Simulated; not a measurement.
## CaF2 with an F vacancy: Gradients around a point defect

Defect: an F vacancy, cell charge +1, 23 atoms; a supercell of CaF2 (fluorite type, Fm-3m) built from a measured structure from the Crystallography Open Database (COD), with all atoms left at the host's positions.

Space group F-43m (No. 216); a = 10.9240 Å.

| site | Wyckoff | site symmetry | x | y | z |
| --- | --- | --- | --- | --- | --- |
| Ca1 | 16e | .3m | 0.3750 | 0.1250 | 0.3750 |
| Ca4 | 16e | .3m | 0.8750 | 0.8750 | 0.6250 |
| F9 | 24g | 2.mm | 0.7500 | 0.0000 | 0.7500 |
| F15 | 4b | -43m | 0.0000 | 0.5000 | 0.0000 |
| F16 | 4d | -43m | 0.7500 | 0.7500 | 0.7500 |
| F17 | 24f | 2.mm | 0.0000 | 0.7500 | 0.0000 |
| F23 | 4c | -43m | 0.2500 | 0.2500 | 0.2500 |

One atom of each set is listed; the run and its k-mesh use a cell of 23 atoms with edges of 7.72, 7.72, 7.72 Å.

The vacancy sits at fractional position (0.5000, 0.0000, 0.5000).

The numbers come from a DFT calculation (PBE, plane waves and PAW, scalar-relativistic, 420 eV cutoff, Γ-centred 3×3×3 k-points, Fermi–Dirac smearing 0.01 eV, cell charge +1).

C_Q = eQV_zz/h, which is 24.18 MHz for Q = 1 b and V_zz = 10²¹ V/m²; η = (V_xx − V_yy)/V_zz.

Moments used: Q(43Ca) = -40.80 mb. A dash for C_Q marks nuclei without such a moment.

Problem. What gradients do the nuclei at and around the defect feel?

Solution. The run is not spin-polarised.

```
site  atoms alike  distance (Å)  to the next image (Å)  V_zz (10²¹ V/m²)     η  C_Q (MHz)
 Ca1            4          2.37                   5.95              4.30  0.00      -4.24
 F17            6          2.73                   6.11              2.50  0.00          –
  F9            6          3.86                   3.86              0.60  0.22          –
 Ca4            4          4.53                   4.53             -0.32  0.00      0.316
 F16            1          4.73                   4.73              0.00     –          –
 F23            1          4.73                   4.73              0.00     –          –
 F15            1          5.46                   5.46              0.00     –          –
```

In the pure host every site is cubic and has no gradient, so all of these come from the defect and its images.

The defect repeats with the cell of 23 atoms, so it feels its images. F9, Ca4, F16, F23 and F15 lie about as near to a second image as to the first, so V_zz and η there (zeros too) aren't those beside a lone defect. A uniform background compensates the cell's charge. The neighbours have not yet relaxed around the defect (largest force 1.6 eV/Å), and relaxing can change the values around it severalfold.

The run took 26 s of wall time (26 s of CPU time) and 0.58 GiB at its peak, on 1 thread of Arm Neoverse V1 (aarch64; 8 cores open to the job, memory cap 2.5 GiB, no GPU), a shared host with a load of 0.9 a core.
